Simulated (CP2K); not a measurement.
Runs of CP2K 2026.2 on Ti2Ag. The cell holds a slab with vacuum, 6 atoms: a = 2.945 Å, b = 2.945 Å, c = 24.968 Å, α = 90.00°, β = 90.00°, γ = 90.00°. 

```csv
potentials or basis,cell,k mesh,EPS_DEFAULT,MPI ranks,gap on the mesh (eV),largest force (eV/Å)
"POTENTIAL_UZH Ti GTH-PBE0-q12, Ag GTH-PBE0-q11; DZVP-MOLOPT-SR-GTH basis",as given,7 × 7 × 1,1.0E-9,4,none,0.43
"POTENTIAL_UZH Ti GTH-SCAN-q12, Ag GTH-SCAN-q11; DZVP-MOLOPT-SR-GTH basis",as given,7 × 7 × 1,1.0E-9,4,none,(a)
"GTH_POTENTIALS Ti GTH-PBE-q12, Ag GTH-PBE-q11; DZVP-MOLOPT-SR-GTH basis",as given,7 × 7 × 1,1.0E-9,4,none,0.11
"GTH_POTENTIALS Ti GTH-PADE-q12, Ag GTH-PADE-q11; DZVP-MOLOPT-SR-GTH basis",as given,7 × 7 × 1,1.0E-9,4,none,0.11
"POTENTIAL_UZH Ti GTH-PBE-q12, Ag GTH-PBE-q11; TZVP-MOLOPT-PBE-GTH basis","the (0 0 1) slab of Ti2Ag, cut from the database cell, not relaxed",9 × 9 × 1,1.0E-10,2,none,0.12
"GTH_POTENTIALS Ti GTH-BLYP-q12, Ag GTH-BLYP-q11; DZVP-MOLOPT-SR-GTH basis",as given,7 × 7 × 1,1.0E-9,4,none,0.11
```

Alike in all rows: task work function; level PBE; no spin polarisation; smearing fermi-dirac 0.05 eV.

Question: Estimate the missing entries.

Answer: (a) 0.28.

Caveats: the basis of atomic orbitals isn't converged, which shifts pressures, moduli and gaps; the potentials were made for another functional, which shifts forces and pressure (some runs).

A k mesh can miss the band edges, and the runs leave out spin-orbit coupling on Ag.

A gap of «none» marks a metal or a gap under the smearing width.

Not every run made on this cell is shown here.

Cost: 6 timed runs behind this needed 33 s to 2.1 min of wall time each (median 34 s), on 2 to 4 MPI ranks of Arm Neoverse V1 or Arm Neoverse V2. Launch command of the longest: `OMP_NUM_THREADS=1 mpirun -n 2 cp2k.psmp -i ti2ag_workfunction.inp -o ti2ag_workfunction.out`. The hosts were shared, so the times are rough.
